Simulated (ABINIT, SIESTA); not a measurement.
This is a calculation of TiP for ABINIT 10.8.3 (patched build). Atoms were shifted at random by some hundredths of an Å from the given cell, which wasn't relaxed again for these runs. The cell comes from a database or a generator and needn't be the stable form of this composition.

The input run.abi:

```
# Pseudopotentials
pp_dirpath "./"
pseudos "Ti.upf, P.upf"

# Structure
acell 4.2339101657 4.2339101656 4.870924 Angstrom
rprim
     1.0000000000     0.0000000000     0.0000000000
    -0.5000000000     0.8660254038     0.0000000000
     0.0000000000     0.0000000000     1.0000000000
ntypat 2
znucl 22 15
natom 4
typat 1 1 2 2
xred
     0.3361270000     0.6698800000     0.2348440000
     0.6645430000     0.3324100000     0.7472790000
     0.6726920000     0.3438490000     0.2530630000
     0.3237520000     0.6662610000     0.7524110000
chkprim 0
chksymtnons 0
tolsym 1.0e-6

# Plane-wave basis
ecut 1142.878222 eV

# k points
kptopt 1
ngkpt 7 7 6
nshiftk 1
shiftk 0.0 0.0 0.0

# Exchange and correlation
ixc -116133

# Bands and occupations
nband 21
occopt 3
tsmear 0.05 eV

# SCF cycle
nstep 100
tolvrs 1.0e-10

# Output
iomode 3
prtwf 0
prtden 0
prteig 0
prtebands 0
enunit 2
```

Potentials or basis: PseudoDojo NC SR PBEsol v0.4.1 standard.

Launch:

```console
$ abinit run.abi > log 2>&1
```

Question: Set up the same calculation for SIESTA 5.4.2. Potentials or basis there: files PseudoDojo sr-pbesol-0.4.1-standard, DZP (energy shift 0.003 Ry; two zetas on semicore shells).

Answer: As run (cutoffs and basis follow the program's own potentials, and thresholds, step limits or extra output files can differ):

Contents of TiP.fdf:

```
SystemName                      TiP
SystemLabel                     TiP
NumberOfSpecies                 2
NumberOfAtoms                   4
%block ChemicalSpeciesLabel
  1  22 Ti
  2  15 P
%endblock ChemicalSpeciesLabel

LatticeConstant                 1.0 Ang
%block LatticeVectors
     4.2339101657     0.0000000000     0.0000000000
    -2.1169550828     3.6666737608     0.0000000000
     0.0000000000     0.0000000000     4.8709240000
%endblock LatticeVectors
AtomicCoordinatesFormat         Fractional
%block AtomicCoordinatesAndAtomicSpecies
     0.3361270000     0.6698800000     0.2348440000  1  Ti
     0.6645430000     0.3324100000     0.7472790000  1  Ti
     0.6726920000     0.3438490000     0.2530630000  2  P
     0.3237520000     0.6662610000     0.7524110000  2  P
%endblock AtomicCoordinatesAndAtomicSpecies

%block kgrid.MonkhorstPack
    7   0   0  0.0
    0   7   0  0.0
    0   0   6  0.0
%endblock kgrid.MonkhorstPack
XC.Functional                   GGA
XC.Authors                      PBEsol
PAO.BasisSize                   DZP
PAO.EnergyShift                 0.003 Ry
Mesh.Cutoff                     800 Ry
OccupationFunction              FD
ElectronicTemperature           0.05 eV
MaxSCFIterations                120
SCF.MustConverge                false
SCF.Mixer.Method                Pulay
SCF.Mixer.Weight                0.25
SCF.Mixer.History               8
SCF.DM.Tolerance                5.0e-05
SCF.H.Tolerance                 1.0e-03 eV
WriteForces                     true
Charge.Mulliken                 end
%block PAO.Basis
  Ti 5
  n=3 0 2
    3.151 0.000
  n=4 0 2
    8.703 0.000
  n=3 1 2
    3.568 0.000
  n=4 1 1
    8.703
  n=3 2 2
    6.267 0.000
%endblock PAO.Basis
```

Potentials or basis: PseudoDojo 0.4 standard (PBEsol files), converted to PSML, two zetas on semicore shells, DZP (energy shift 0.003 Ry; two zetas on semicore shells).

Command:

```console
$ siesta < TiP.fdf > TiP.out 2>&1
```

Both were run:

|  | ABINIT | SIESTA |
| --- | --- | --- |
| Pressure | -3.3 GPa | -2.5 GPa |
| Largest force | 1.063 eV/Å | 1.065 eV/Å |

Pressure is positive in compression.

Wall times with 4 atoms in the input: PBEsol single point in ABINIT, 29 min on one thread of Arm Neoverse V2. The hosts were shared, so the times are rough.
